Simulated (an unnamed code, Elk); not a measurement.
## Sc L2,3-edge absorption of ScAl

```
CELL_PARAMETERS angstrom
3.37035 0.00000 0.00000
0.00000 3.37035 0.00000
0.00000 0.00000 3.37035
ATOMIC_POSITIONS crystal
Sc 0.50000 0.50000 0.50000
Al 0.00000 0.00000 0.00000
```

Atom numbers follow the list: Sc1, Al2.

Structure from Materials Project entry mp-331 (possibly hypothetical), not relaxed further.

Computed with DFT, PBE, all-electron APW+lo, Dirac cores, scalar-relativistic bands with second-variational spin-orbit coupling (Elk 11.2.3 with local patches).

The runs use a Γ-centred 10×10×10 k mesh, Fermi–Dirac smearing of 0.272 eV, R·Kmax = 8 on the mean sphere radius, lmax = 10, no spin polarisation; Elk's stock basis has no local orbital for empty d or f shells, so empty levels can lie too high; the unnamed code's LAPW agrees with Elk's plain run of this crystal in finding no gap (where the two part, Elk's levels and gaps are left out); second-variational spin–orbit splittings of p shells run somewhat low.

The Sc 2p shell is put among the bands by a local orbital, and Im ε is summed over dipole transitions between independent particles: no core hole and no many-body shifts, Lorentzian width 0.27 eV, then smoothed by a Gaussian of σ = 0.45 eV. The mean is that of the xx, yy and zz components. Energies count from the threshold (the core level to the lowest empty state), 381 eV on the Kohn–Sham scale; measured edges lie higher. Transitions from the deeper spin–orbit partner start 4.6 eV higher, and overlap the range shown. Heights depend on the basis, and the smearing of the occupations adds weight just under the threshold. Peak positions grow less certain, by 1 to 2 eV, past some 12 eV over an onset, and fine ripples come from the finite k mesh.

Intensity scaled to 100 at the maximum of the mean:

| E − threshold (eV) | mean |
| --- | --- |
| -1.4 | 5 |
| -0.6 | 13 |
| 0.2 | 39 |
| 1.0 | 80 |
| 1.8 | 93 |
| 2.6 | 70 |
| 3.4 | 81 |
| 4.2 | 98 |
| 5.0 | 92 |
| 5.8 | 100 |
| 6.6 | 97 |
| 7.4 | 75 |
| 8.2 | 71 |
| 9.0 | 66 |
| 9.8 | 54 |
| 10.6 | 47 |
| 11.4 | 41 |
| 12.2 | 35 |
| 13.0 | 28 |
| 13.8 | 26 |
| 14.6 | 29 |
| 15.4 | 31 |
| 16.1 | 25 |
| 16.9 | 23 |
| 17.7 | 23 |

(1) List the distinct peaks of the mean spectrum (prominence of 5 units or more within this range), on the full energy grid.

## Answers

(1) 1.7 eV (94), 4.1 eV (99), 6.1 eV (100), 15.2 eV (31).

Wall time of the runs with 2 atoms in the input: unnamed code, 7.7 s. They ran on one thread of Intel Xeon Platinum 8488C (Sapphire Rapids), where recorded. Some hosts were shared with other jobs. The unnamed code was a development build.
